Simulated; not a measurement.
Step by step: LiPt, relaxation of cell and atoms

Level of theory: DFT, LDA, all-electron LAPW, scalar-relativistic.

Command: `dft run input.yaml --threads 1 --pin off --max-ram 2048MiB --backend cpu --events-out ev --progress --plain --runs-dir out` The run took 4.6 min on 1 thread of Arm Neoverse N1 (shared host), peak memory 0.48 GiB.

```yaml
crystal:
  lattice:
    - [2.746276649, 0.0, 0.0]
    - [-1.3731383245, 2.3783453438, 0.0]
    - [0.0, 0.0, 4.17046502]
  atoms:
    - { symbol: Li, position: [0.0, 0.0, 0.5] }
    - { symbol: Pt, position: [0.6666666667, 0.3333333333, 0.0] }
kpoints:
  mp_grid: { grid: [14, 14, 8] }
scf:
  occupations: { method: fermi_dirac, width: 0.05 }
hamiltonian:
  xc: lda
  pseudopotentials: { kind: all_electron, lapw: { basis_error: 0.001 } }
output:
  forces: true
  stress: true
relax:
  f_tol: 0.005
  max_steps: 80
  cell: {}
```

Spin polarisation is left out, and whether a magnetic state lies lower isn't shown here.

Spin–orbit coupling is left out, though it moves levels of the heavy atoms by tenths of an eV or more.

The cell is the one relaxed in the Materials Project (mp-11807); entries there can be hypothetical.

Each frame lists the cell vectors (Å), then Cartesian positions (Å); symmetry keeps all forces zero. Free energies count from the first step, -500882.3529 eV.

The walk took 6 evaluations in all; steps that aren't listed are left out.

Step 1: E = 0.0 meV, P = -6.26 GPa

```
cell 2.7463 0.0000 0.0000 -1.3731 2.3783 0.0000 0.0000 0.0000 4.1705
Li    0.0000    0.0000    2.0852
Pt    1.3731    0.7928    0.0000
```

Step 2:

```
cell 2.6405 0.0000 0.0000 -1.3203 2.2868 0.0000 0.0000 0.0000 4.1556
Li    0.0000    0.0000    2.0778
Pt    1.3203    0.7623    0.0000
```

Step 3: E = -25.6 meV, P = -0.87 GPa

```
cell 2.7058 0.0000 0.0000 -1.3529 2.3433 0.0000 0.0000 0.0000 4.1355
Li    0.0000    0.0000    2.0677
Pt    1.3529    0.7811    0.0000
```

(1) Give the energy, pressure of step 2.

(2) How does the relaxation end?

Results:

(1) E = +16.4 meV, P = 8.72 GPa, step rejected
```
Li    0.0000    0.0000    2.0778
Pt    1.3203    0.7623    0.0000
```

(2) It converges, with a = 2.700 Å, b = 2.700 Å, c = 4.133 Å, α = 90.00°, β = 90.00°, γ = 120.00° (conventional cell, space group P-6m2). The last solve (on a basis chosen afresh for the final cell, so its energy is not quite comparable) gives E = -26.0 meV, P = 0.00 GPa:
```
cell 2.6997 0.0000 0.0000 -1.3499 2.3380 0.0000 0.0000 0.0000 4.1330
Li    0.0000    0.0000    2.0665
Pt    1.3499    0.7793    0.0000
```
